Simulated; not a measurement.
# Ti2Co: a faulty run and its cure

Someone meant to compute Ti2Co with r2SCAN, plane waves and PAW and wrote this input.

```yaml
crystal:
  lattice:
    - [0.0, 3.365, 3.365]
    - [3.365, 0.0, 3.365]
    - [3.365, 3.365, 0.0]
  atoms:
    - { symbol: Ti, position: [0.125, 0.125, 0.125], spin: 0.19 }
    - { symbol: Ti, position: [0.625, 0.125, 0.125], spin: 0.19 }
    - { symbol: Ti, position: [0.125, 0.125, 0.625], spin: 0.19 }
    - { symbol: Ti, position: [0.125, 0.625, 0.125], spin: 0.19 }
    - { symbol: Co, position: [0.5, 0.5, 0.5], spin: 1.58 }
    - { symbol: Co, position: [0.75, 0.75, 0.75], spin: 1.58 }
basis:
  ecutwfc: 500
kpoints:
  mp_grid: { grid: [10, 10, 10] }
hamiltonian:
  xc: r2scan
scf:
  occupations: { method: gaussian, width: 0.1 }
  max_iter: 2
  convergence: { accept_max_iter: true }
  initial_density: { chi_scale: 0, normalization: atom }
output:
  forces: true
  stress: true
  eigenvalues: true
  populations: true
magnetization:
  spin_polarized: true
```

Command:

```bash
dft run input.yaml --threads 1 --pin off --max-ram 2560MiB --backend cpu --events-out ev --progress --plain --runs-dir out
```

The program printed (HF is the Harris–Foulkes energy, dr2 the density residual in eV):

```text
Pseudopotential: Ti, paw, valence charge 12, recommended cutoff 500 eV (meta_gga)
Pseudopotential: Co, paw, valence charge 17, recommended cutoff 500 eV (meta_gga)
Crystal: 6 atoms, lattice volume = 76.205 Å³
Basis set: ecut = 500 eV, 1917 PW (Γ), exchange–correlation on 144×144×144 points (64 copies of the dense FFT grid, shifted against one another)
Bands: 52, of which v1, the nominal top of the filled ones, is band 41 counted from 1 (40 counted from 0)
Symmetry: 48 space group operations
Space group: Fd-3m (ITA 227), of the structure as read, at distance tolerance 4.2e-5 Å
k-points: 47 of 1000
PAW frozen core: Ti, regenerated for the run's functional (the file was generated under x = pbe(κ = 0.804, μ = 0.2195), c = pbe(β = 0.0667))
PAW frozen core: Co, regenerated for the run's functional (the file was generated under x = pbe(κ = 0.804, μ = 0.2195), c = pbe(β = 0.0667))
Initial density: superposition of atomic densities
Starting moments: Σ|m| = 3.92 μB on 6 of 6 sites
SCF iter   1: HF=-20273.978826 eV  Δρ=7.36e-2 (↑5.72e-2 ↓7.36e-2) dr2=9.12e0  dr2_τ=7.46e-2  dr2_m=1.52e-1  M=3.170 μB ∫|m|=3.863 μB
spin=Collinear: Kerker preconditioning applied to the charge; magnetization (m = ρ↑ − ρ↓) channel mixes plain (no charge-response kernel on spin).
SCF iter   2: F=-20270.966069 eV  HF=-20276.914129 eV  Δρ=8.08e-2 (↑3.29e-2 ↓8.08e-2) dr2=6.70e0  dr2_τ=2.54e-2  dr2_m=4.93e-1  M=2.392 μB ∫|m|=3.401 μB
stopped at the declared iteration budget: scf.max_iter = 2 spent with dr2 = 6.7e0 eV against the standard gate 1.0e-7 eV (scf.convergence.accept_max_iter; the run is reported unconverged — every observable carries the unconverged density's error)
SCF 1 stopped at its iteration budget after 2 iterations (unconverged): F = -20270.966069 eV  dr2 = 6.70e0
SCF stopped at the declared iteration budget after 2 iterations (unconverged)
the last check of whether an eigenvalue changes by more than its tolerance under the output density was not made (not_closed_by_the_thresholds)
Magnetization: 2.3916 μB (42.1958 up, 39.8042 down)
Absolute magnetization: 3.4288 μB (∫|ρ↑−ρ↓|, with the PAW one-centre terms)
Per-site moments (μB) at R_I (Å): [(0.1026, 0.9815), (0.1026, 0.9815), (0.1026, 0.9815), (0.1026, 0.9815), (1.1345, 1.1509), (1.1345, 1.1509)]
Free energy (F): -20270.966069 eV
E sigma→0 (E₀):  -20270.943520 eV
Entropy (-TS):   -0.045098 eV (-7.516 meV/atom)
Fermi energy:    17.267608 eV
--- Forces (eV/Å), atoms counted from 1 ---
  atom   1  Ti    -0.00000000     0.00000000    -0.00000000
  atom   2  Ti    -0.00000000     0.00000000    -0.00000000
  atom   3  Ti    -0.00000000     0.00000000    -0.00000000
  atom   4  Ti    -0.00000000     0.00000000     0.00000000
  atom   5  Co     0.00000000    -0.00000000     0.00000000
  atom   6  Co     0.00000000    -0.00000000     0.00000000
--- Stress (GPa, compression-positive) ---
       37.100389       0.000000      -0.000000
       -0.000000      37.100389      -0.000000
        0.000000       0.000000      37.100389
  P = ⅓ Tr σ = 37.1004 GPa (371.004 kbar)
```

**Question.** Which fault does the input hold?
A. An unconverged density accepted at the iteration limit
B. No empty bands beside a smearing
C. No spin polarisation on a magnet
D. Starting moments far too small
E. A functional's name that the program doesn't know

**Answer.** A. The numbers come from a density that isn't self-consistent. The cure is a higher limit and no acceptance.

Fix (which also takes the starting density and starting moments of the reference run):

```diff
 crystal:
   atoms:
-    - { symbol: Ti, position: [0.125, 0.125, 0.125], spin: 0.19 }
-    - { symbol: Ti, position: [0.625, 0.125, 0.125], spin: 0.19 }
-    - { symbol: Ti, position: [0.125, 0.125, 0.625], spin: 0.19 }
-    - { symbol: Ti, position: [0.125, 0.625, 0.125], spin: 0.19 }
-    - { symbol: Co, position: [0.5, 0.5, 0.5], spin: 1.58 }
-    - { symbol: Co, position: [0.75, 0.75, 0.75], spin: 1.58 }
+    - { symbol: Ti, position: [0.125, 0.125, 0.125], spin: 0.27 }
+    - { symbol: Ti, position: [0.625, 0.125, 0.125], spin: 0.27 }
+    - { symbol: Ti, position: [0.125, 0.125, 0.625], spin: 0.27 }
+    - { symbol: Ti, position: [0.125, 0.625, 0.125], spin: 0.27 }
+    - { symbol: Co, position: [0.5, 0.5, 0.5], spin: 1.55 }
+    - { symbol: Co, position: [0.75, 0.75, 0.75], spin: 1.55 }
 scf:
-  max_iter: 2
-  convergence: { accept_max_iter: true }
-  initial_density: { chi_scale: 0, normalization: atom }
```

Result of the mended run: a pressure of 23.96 GPa, no gap, site moments (μB) Ti +0.17 (×4), Co +1.44 (×2).

Time of the mended run: 79 s on 1 thread of AMD EPYC 7R43 64-Core Processor (Zen 3), with other jobs on the host, peak memory 0.87 GiB.